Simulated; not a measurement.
# ZrBrN: a single-point run

The task is a single-point run on ZrBrN. The structure is shown as the input types it.

Computed with an electronic-structure code (density functional or hybrid calculation with the settings of its input, plane waves (as first typed), unless a step's input says otherwise).

**1. The starting structure**

It takes space group R-3m (No. 166, trigonal). Conventional cell: a = 3.641 Å, b = 3.641 Å, c = 29.338 Å, α = 90.00°, β = 90.00°, γ = 120.00°. Around Zr (site symmetry 3m) lie 4 N at 2.15 to 2.16 Å and 3 Br at 2.89 Å. Br (site symmetry 3m) is surrounded by 3 Zr at 2.89 Å. N (site symmetry 3m) has 4 Zr at 2.15 to 2.16 Å in its first shell of neighbours.

As a file:

```xyz
6
Lattice="1.8206 1.0511 9.7794 -1.8206 1.0511 9.7794 0.0000 -2.1023 9.7794" Properties=species:S:1:pos:R:3 pbc="T T T"
Zr    0.0000    0.0000   25.7473
Zr    0.0000    0.0000    3.5907
Br    0.0000    0.0000   17.9440
Br    0.0000    0.0000   11.3940
N     0.0000    0.0000   23.5855
N     0.0000    0.0000    5.7525
```

**2. Input and run**

Input file input.yaml:

```yaml
crystal:
  lattice:
    - [1.8206133162, 1.0511315882, 9.7793509832]
    - [-1.8206133162, 1.0511315882, 9.7793509832]
    - [0.0, -2.1022631764, 9.7793509832]
  atoms:
    - { symbol: Zr, position: [0.8776091125, 0.8776091125, 0.8776091125] }
    - { symbol: Zr, position: [0.1223908875, 0.1223908875, 0.1223908875] }
    - { symbol: Br, position: [0.6116302589, 0.6116302589, 0.6116302589] }
    - { symbol: Br, position: [0.3883697411, 0.3883697411, 0.3883697411] }
    - { symbol: "N", position: [0.8039226053, 0.8039226053, 0.8039226053] }
    - { symbol: "N", position: [0.1960773947, 0.1960773947, 0.1960773947] }
kpoints:
  mp_grid: { grid: [6, 6, 6] }
hamiltonian:
  xc: pbe
scf:
  occupations: { method: fixed }
  n_extra_bands: 5
  convergence: { dr2_threshold: 1.0 }
  max_iter: 52
output:
  forces: true
  stress: true
  eigenvalues: true
```

The run is started by

```console
> dft run input.yaml --threads 4 --pin off --max-ram 4608MiB --backend cpu --events-out ev --progress --plain --runs-dir out
```

**Question.** How will this run end, and is anything wrong with its input?

The program finished normally, with warnings (force scf threshold loose, stress scf threshold loose). Its log warns: «scf.convergence.dr2_threshold = 1e0 eV is looser than this run's default, which is 1e-7 eV or tighter. The error in the forces grows as the threshold's square root ...»

The threshold asked is loose, but the program put off the close and ended at dr2 = 1.9e-7, so little accuracy was lost here.

To check: delete scf.convergence.dr2_threshold (the default then holds).

Cost: of two timed runs behind this (inputs of 6 atoms), the shorter needed 3.1 s of wall time and the longer 3.4 s, on 4 threads of Arm Neoverse N1. For example: PBE single point, 3.1 s. The hosts were shared with other jobs. The program was a development build.
